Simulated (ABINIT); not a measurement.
# Cu3Pt (Pm-3m) in ABINIT: single point with PBE

Aim: the single point of Cu3Pt with PBE.

Everything below comes from runs of ABINIT 10.8.3 (patched build). Logs are shortened: lines on timing, memory, paths and dates and some standing lists are left out, and cuts for length are marked. The log counts tension as positive stress, the text compression.

## (1) The structure

The structure is cubic, space group Pm-3m (No. 221). Conventional cell: a = 3.710 Å, b = 3.710 Å, c = 3.710 Å, α = 90.00°, β = 90.00°, γ = 90.00°. Pt (site symmetry m-3m) is surrounded by 12 Cu at 2.62 Å. Cu (site symmetry 4/mmm) has 4 Pt at 2.62 Å and 8 Cu at 2.62 Å as nearest neighbours.

## (2) Single point, PBE

run.abi reads:

```
pp_dirpath "./"
pseudos "Pt.GGA_PBE-JTH.xml, Cu.GGA_PBE-JTH.xml"

acell 3*1.0
rprim
     7.0108839224     0.0000000000     0.0000000000
     0.0000000000     7.0108839224     0.0000000000
     0.0000000000     0.0000000000     7.0108839224
ntypat 2
znucl 78 29
natom 4
typat 1 2 2 2
xred
     0.0000000000     0.0000000000     0.0000000000
     0.5000000000     0.5000000000     0.0000000000
     0.5000000000     0.0000000000     0.5000000000
     0.0000000000     0.5000000000     0.5000000000

ecut 22.0
pawecutdg 44.0
pawxcdev 0

kptopt 1
ngkpt 5 5 5
nshiftk 1
shiftk 0.0 0.0 0.0

ixc 11

nband 41
occopt 3
tsmear 0.05 eV

nstep 100
tolvrs 1.0e-9

iomode 3
prtwf 0
prteig 0
prtebands 0
prtvol 2
prtden 1
prtvha 1
prtvclmb 1
prtpot 1
```

Potentials or basis: JTH PAW PBE v2.0.

Launch:

```bash
$ mpirun --bind-to none -np 4 abinit run.abi > log 2>&1
```

run.abo:

```text
.Version 10.8.3 of ABINIT
 Symmetries : space group Pm -3 m (#221); Bravais cP (primitive cubic)
================================================================================
 Values of the parameters that define the memory need of the present run
     intxc =       0    ionmov =       0      iscf =      17    lmnmax =      18
     lnmax =       6     mgfft =      30  mpssoang =       3    mqgrid =    3001
     natom =       4  nloc_mem =       2    nspden =       1   nspinor =       1
    nsppol =       1      nsym =      48    n1xccc =       1    ntypat =       2
    occopt =       3   xclevel =       2
       mpw =        1711          nfft =       27000          nkpt =          10
Pmy_natom=         1
 PAW method is used; the additional fine FFT grid is defined by:
   mgfftf=        45    nfftf =     91125
================================================================================
================================================================================

--------------------------------------------------------------------------------
------------- Echo of variables that govern the present computation ------------
--------------------------------------------------------------------------------
 -outvars: echo values of preprocessed input variables --------
            acell      1.0000000000E+00  1.0000000000E+00  1.0000000000E+00 Bohr
              amu      1.95080000E+02  6.35460000E+01
             ecut      2.20000000E+01 Hartree
              ixc          11
         kptrlatt        5    0    0      0    5    0      0    0    5
          kptrlen      3.50544196E+01
            natom           4
            nband          41
            ngfft          30      30      30
          ngfftdg          45      45      45
             nkpt          10
            nstep         100
             nsym          48
           ntypat           2
           occopt           3
        pawecutdg      4.40000000E+01 Hartree
         pawxcdev           0
        prtebands           0
           prteig           0
           prtpot           1
         prtvclmb           1
           prtvha           1
           prtvol           2
            prtwf           0
            rprim      7.0108839224E+00  0.0000000000E+00  0.0000000000E+00
                       0.0000000000E+00  7.0108839224E+00  0.0000000000E+00
                       0.0000000000E+00  0.0000000000E+00  7.0108839224E+00
          spgroup         221
           tolvrs      1.00000000E-09
           tsmear      1.83746611E-03 Hartree
            typat      1  2  2  2
           useylm           1
           xangst      0.0000000000E+00  0.0000000000E+00  0.0000000000E+00
                       1.8549999988E+00  1.8549999988E+00  0.0000000000E+00
                       1.8549999988E+00  0.0000000000E+00  1.8549999988E+00
                       0.0000000000E+00  1.8549999988E+00  1.8549999988E+00
            xcart      0.0000000000E+00  0.0000000000E+00  0.0000000000E+00
                       3.5054419612E+00  3.5054419612E+00  0.0000000000E+00
                       3.5054419612E+00  0.0000000000E+00  3.5054419612E+00
[... 383 lines left out ...]
   0.23983    0.29331    0.29673    0.29673    0.43207    0.47831    0.47831    0.52875
   0.90952
      occupation numbers for kpt#  10
   2.00000    2.00000    2.00000    2.00000    2.00000    2.00000    2.00000    2.00000
   2.00000    2.00000    2.00000    2.00000    2.00000    2.00000    2.00000    2.00000
   2.00000    2.00000    2.00000    2.00000    2.00000    2.00000    2.00000    2.00000
   2.00000    2.00000    2.00000    2.00000    2.00000    2.00000    2.00000    2.00000
   2.00000    0.00001    0.00000    0.00000    0.00000    0.00000    0.00000    0.00000
   0.00000
 Total charge density [el/Bohr^3]
)     Maximum=    3.5699E+00  at reduced coord.    0.0000    0.5111    0.5111
)Next maximum=    3.5699E+00  at reduced coord.    0.0000    0.4889    0.5111
)     Minimum=    1.7646E-02  at reduced coord.    0.4889    0.4889    0.4889
)Next minimum=    1.7646E-02  at reduced coord.    0.5111    0.4889    0.4889
   Integrated=    6.7000E+01

--- !EnergyTerms
iteration_state     : {dtset: 1, }
comment             : Components of total free energy in Hartree
kinetic             :  4.07847812542259E+01
hartree             :  1.42246489435967E+02
xc                  : -1.10654767890419E+01
Ewald energy        : -3.76724187704360E+02
psp_core            :  2.79055971476819E+01
local_psp           : -3.50057869266245E+02
PAW spherical_terms : -9.40210578544372E+01
internal            : -6.20931723776210E+02
'-kT*entropy'       : -4.73460912014336E-04
total_energy        : -6.20932197237122E+02
total_energy_eV     : -1.68964258515850E+04
...

--- !EnergyTermsDC
iteration_state     : {dtset: 1, }
comment             : '"Double-counting" decomposition of free energy'
band_energy         : -5.71577024243228E+01
Ewald energy        : -3.76724187704360E+02
psp_core            :  2.79055971476819E+01
xc_dc               : -1.39405631963691E+02
PAW spherical_terms : -7.55497861885414E+01
internal            : -6.20931711133233E+02
'-kT*entropy'       : -4.73460912014336E-04
total_energy_dc     : -6.20932184594145E+02
total_energy_dc_eV  : -1.68964255075521E+04
...

--- !EnergyTermsWithPAWCore
iteration_state     : {dtset: 1, }
comment             : 'Components of total free energy, including PAW core contributions'
Total energy        : -2.33787195139112E+04
Total energy DC     : -2.33787195012682E+04
Total energy (eV)   : -6.36167366629491E+05
Total energy DC (eV): -6.36167366285458E+05
...

 Cartesian components of stress tensor (hartree/bohr^3)
  sigma(1 1)= -4.95635480E-05  sigma(3 2)=  0.00000000E+00
  sigma(2 2)= -4.95635480E-05  sigma(3 1)=  0.00000000E+00
  sigma(3 3)= -4.95635480E-05  sigma(2 1)=  0.00000000E+00

-Cartesian components of stress tensor (GPa)         [Pressure=  1.4582E+00 GPa]
- sigma(1 1)= -1.45820993E+00  sigma(3 2)=  0.00000000E+00
- sigma(2 2)= -1.45820993E+00  sigma(3 1)=  0.00000000E+00
- sigma(3 3)= -1.45820993E+00  sigma(2 1)=  0.00000000E+00

== END DATASET(S) ==============================================================
================================================================================

 -outvars: echo values of variables after computation  --------
            acell      1.0000000000E+00  1.0000000000E+00  1.0000000000E+00 Bohr
           etotal     -6.2093218459E+02
            fcart     -0.0000000000E+00 -0.0000000000E+00 -0.0000000000E+00
                      -0.0000000000E+00 -0.0000000000E+00 -0.0000000000E+00
                      -0.0000000000E+00 -0.0000000000E+00 -0.0000000000E+00
                      -0.0000000000E+00 -0.0000000000E+00 -0.0000000000E+00
            rprim      7.0108839224E+00  0.0000000000E+00  0.0000000000E+00
                       0.0000000000E+00  7.0108839224E+00  0.0000000000E+00
                       0.0000000000E+00  0.0000000000E+00  7.0108839224E+00
           strten     -4.9563548032E-05 -4.9563548032E-05 -4.9563548032E-05
                       0.0000000000E+00  0.0000000000E+00  0.0000000000E+00
           xangst      0.0000000000E+00  0.0000000000E+00  0.0000000000E+00
                       1.8549999988E+00  1.8549999988E+00  0.0000000000E+00
                       1.8549999988E+00  0.0000000000E+00  1.8549999988E+00
                       0.0000000000E+00  1.8549999988E+00  1.8549999988E+00
             xred      0.0000000000E+00  0.0000000000E+00  0.0000000000E+00
                       5.0000000000E-01  5.0000000000E-01  0.0000000000E+00
                       5.0000000000E-01  0.0000000000E+00  5.0000000000E-01
                       0.0000000000E+00  5.0000000000E-01  5.0000000000E-01
 Calculation completed.
```

Wall time 86 s (4 MPI ranks of Intel Xeon at 2.50GHz (Skylake/Cascade Lake), shared host); peak memory 0.4 GiB.

What came out:

```yaml
Free_energy: -16896.4255 eV
Band_gap_on_the_k_mesh: none (metal or under the smearing width)
Valence_electrons_inside_the_program's_atomic_spheres: Pt 8.66; Cu 17.36
```

Caveat: the cutoff is too short for stress, so the log's stress isn't used.
